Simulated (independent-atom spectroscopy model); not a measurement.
# YTlS₂: photoelectron survey

Material: YTlS₂, density 5.664 g/cm³ (from a DFT-relaxed cell). Simulated survey. Each area is atoms × Dirac-Hartree-Slater cross section × dipole angular factor (unpolarised light) × TPP-2M mean free path, with flat transmission and tabulated elemental binding energies, so there are no chemical shifts. The TPP-2M gap parameter is set to 0, which shortens the paths if the solid is an insulator. At this photon energy non-dipole terms are ignored and TPP-2M is extrapolated. Listed are full shells bound by more than 14 eV, with kinetic energy above 150 eV and area above 1 % of the strongest (a doublet is listed only if both partners pass the cuts on binding and kinetic energy, and then whole if its stronger partner passes 1 %); Auger lines and the 2s levels of N, O and F are left out, and shallow levels are bands in real solids.

Conditions: photon energy 9251.7 eV, 90° between source and analyser.

| binding energy (eV) | assignment | relative intensity |
| --- | --- | --- |
| 43.8 | Y 4s | 1.4 |
| 73.5 | Tl 5p3/2 | 5.9 |
| 94.6 | Tl 5p1/2 | 3.5 |
| 117.8 | Tl 4f7/2 | 1.9 |
| 122.2 | Tl 4f5/2 | 1.6 |
| 136.0 | Tl 5s | 3.7 |
| 230.9 | S 2s | 5.0 |
| 298.8 | Y 3p3/2 | 5.9 |
| 310.6 | Y 3p1/2 | 3.3 |
| 385.0 | Tl 4d5/2 | 18.8 |
| 392.0 | Y 3s | 8.6 |
| 405.7 | Tl 4d3/2 | 14.9 |
| 609.5 | Tl 4p3/2 | 30.9 |
| 720.5 | Tl 4p1/2 | 17.7 |
| 846.2 | Tl 4s | 15.8 |
| 2080.0 | Y 2p3/2 | 33.4 |
| 2156.0 | Y 2p1/2 | 18.7 |
| 2373.0 | Y 2s | 40.7 |
| 2389.0 | Tl 3d5/2 | 74.7 |
| 2472.0 | S 1s | 58.0 |
| 2485.0 | Tl 3d3/2 | 57.9 |
| 2957.0 | Tl 3p3/2 | 100.0 |
| 3416.0 | Tl 3p1/2 | 52.3 |
| 3704.0 | Tl 3s | 39.8 |

Question: How do the shares of the listed intensity compare with the atomic fractions?

Answer: Tl: 71.5 % of the intensity, 25.0 % of the atoms; Y: 18.3 % of the intensity, 25.0 % of the atoms; S: 10.3 % of the intensity, 50.0 % of the atoms. Subshell cross sections and mean free paths differ from peak to peak.
